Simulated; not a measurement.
In2Au: strain energy, fitted

In2Au, Fm-3m, a = 6.540 Å. The structure is a COD entry; whether it is the stable form wasn't checked. The program: PBEsol, PAW, 420 eV, Γ-centred 8×8×6 mesh on 6 atoms, Gaussian smearing 0.10 eV; no spin polarisation. Series: strain along c alone, the other axes held, atoms fixed by symmetry; x is the strain in per cent. The axes a, b, c are those of the computed cell (4.624, 4.624, 6.540 Å), along [1 1 0], [-1 1 0], [0 0 1] of the cell named above. y is the free energy over the unstrained cell, V0 = 23.310 Å³/atom.

```
x (%) y (meV/atom)
 -6.0             ?
 -4.0         12.42
 -2.0          2.66
  0.0          0.00
  2.0          3.76
  4.0         12.77
  6.0         26.14
```

Task: Fit y = c2 x² + c3 x³ to the other rows, turn c2 into a modulus, and predict the missing energy.

Result: Least squares on the rows shown. y = 0.76570 x² − 0.0050323 x³. In eV per unit strain² c2 is 7.657; this is C33 with relaxed ions (E = ½ C33 V0 ε²): 2 × 7.657 × 160.2 / (23.310) = 105 GPa. The unstrained cell keeps some stress along the strain, worth a slope of 0.36 meV/atom per %, which the form leaves out. With a term in x⁴ added, the coefficient of x² becomes 0.8467, 11 % more, which shows how far this figure hangs on the form. At x = -6.0 the fit asked for gives 28.65 meV/atom. The run gave 29.96 meV/atom, so the fit is 1.31 meV/atom too low, 4.4 % of the span of the series, against an rms of 0.56 meV/atom on the fitted rows. The row lies outside the fitted range. With a term in x⁴ added, a fit to the same known rows predicts 24.71 meV/atom, further off still.

Spin–orbit coupling is left out, which can shift energies with elements as heavy as these.

Run times: 7 of the runs behind this (PBEsol single point; inputs of 6 atoms) took 21 to 52 s of wall time each (median 45 s), on one thread (processor not recorded). The program was a development build.
